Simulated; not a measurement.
The system is CS2.

```
S C
1.0
     3.64579   -2.99431    0.00000
     3.64579    2.99431    0.00000
     0.00000    0.00000    9.85126
S C
4 2
Direct
  0.18152 0.81848 0.88687
  0.31848 0.68152 0.38687
  0.68152 0.31848 0.61313
  0.81848 0.18152 0.11313
  0.50000 0.50000 0.50000
  0.00000 0.00000 0.00000
```

The cell comes from a database or a generator and needn't be the stable form of this composition.

| Item | Value |
| --- | --- |
| Program | unnamed code |
| Task | relaxation of cell and atoms |
| Functional | PBE |
| Dispersion | D3(BJ) |
| Potentials or basis | built-in PAW |
| Cutoff | 420 eV (not typed: the program's choice for these potentials) |
| k mesh | 6 × 6 × 3 |
| Occupations | fermi-dirac, width 0.05 eV |
| Spin | no spin polarisation |

At the start: volume 35.85 Å³/atom.

**Question.** How do energy, volume and symmetry change on relaxing?

**Answer.** It ends after 14 steps and the volume is 25.67 Å³/atom (-28.4 %); space group Cmce (No. 64, to 0.05 Å).

The path:
```csv
step,energy change (eV),largest force (eV/Å),volume (Å³)
1,0.0000,0.2771,215.09
2,-0.0606,0.1638,200.79
3,-0.1538,0.1784,175.53
4,-0.1930,0.1914,154.47
5,-0.1936,0.2442,155.78
6,-0.1965,0.0166,155.59
7,-0.1967,0.0196,155.52
8,-0.1969,0.0006,155.63
9,-0.1971,0.0597,155.59
10,-0.1973,0.0026,155.57
11,-0.1909,0.0024,155.57
12,-0.1912,0.0034,155.15
13,-0.1919,0.0096,154.04
14,-0.1912,0.0096,154.04
```

Final structure:
```yaml
crystal:
  lattice:
    - [3.09270, -2.69377, 0.00000]
    - [3.09270, 2.69377, 0.00000]
    - [0.00000, 0.00000, 9.24517]
  atoms:
    - { symbol: S, position: [0.19779, 0.80221, 0.87660] }
    - { symbol: S, position: [0.30221, 0.69779, 0.37660] }
    - { symbol: S, position: [0.69779, 0.30221, 0.62340] }
    - { symbol: S, position: [0.80221, 0.19779, 0.12340] }
    - { symbol: C, position: [0.50000, 0.50000, 0.50000] }
    - { symbol: C, position: [0.00000, 0.00000, 0.00000] }
```

Caveat: the volume moved by over 15 %; the plane-wave basis is chosen anew once the cell has moved, so the energies of steps on either side of that aren't comparable.

Time and hardware: the PBE+D3(BJ) cell relaxation behind this (6 atoms in its input) took 48 s of wall time on 2 threads of Arm Neoverse V2, with a peak memory of 0.48 GiB. The command was `dft run input.yaml --threads 2 --pin off --max-ram 5632MiB --backend cpu --events-out ev --progress --plain --runs-dir out`. The host was shared with other jobs. The program was a development build.
